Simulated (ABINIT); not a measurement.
Runs of ABINIT 10.8.3 (patched build) on TiTeSe. Symmetry: P3m1, No. 156, trigonal system. The conventional cell has a = 3.685 Å, b = 3.685 Å, c = 6.635 Å, α = 90.00°, β = 90.00°, γ = 120.00°. Around Te (site symmetry 3m) lie 3 Ti at 2.79 Å. Around Se (site symmetry 3m) lie 3 Ti at 2.54 Å. Around Ti (site symmetry 3m) lie 3 Se at 2.54 Å and 3 Te at 2.79 Å. The cell comes from a database or a generator and needn't be the stable form of this composition.

```csv
level,dispersion computed by,gap on the mesh (eV),pressure (GPa),relaxed volume (Å³/atom),largest force (eV/Å)
PBE+D3,simple-dftd3 1.7.0,none,0.1,(a),0.03
PBE+D4,dftd4 4.3.1,none,-0.1,23.67,0.05
PBE,-,none,0.1,25.97,0.04
PBE+D3(BJ),simple-dftd3 1.7.0,none,0.1,23.05,0.04
```

Alike in all rows: task relaxation of cell and atoms; potentials or basis JTH PAW PBE v2.0; no spin polarisation; cell relaxed; k mesh 8 × 8 × 4; cutoff (eV) 408; smearing fermi-dirac 0.05 eV.

Q: Estimate the missing entries.

A: (a) 24.47.

Caveats: this functional lacks dispersion, which binds the layers, so the pressure and a relaxed spacing across them are unreliable (some runs).

A k mesh can miss the band edges, and the runs leave out spin-orbit coupling on Se, Te.

A gap of «none» marks a metal or a gap under the smearing width.

Wall-clock times with 3 atoms in the input: PBE cell relaxation, 4.5 min; PBE+D4 cell relaxation, 6.6 min; PBE+D3(BJ) cell relaxation, 6.9 min; PBE+D3 cell relaxation, 7.4 min. They ran on one thread of Arm Neoverse V1. This isn't a like-for-like benchmark. The hosts were shared with other jobs.
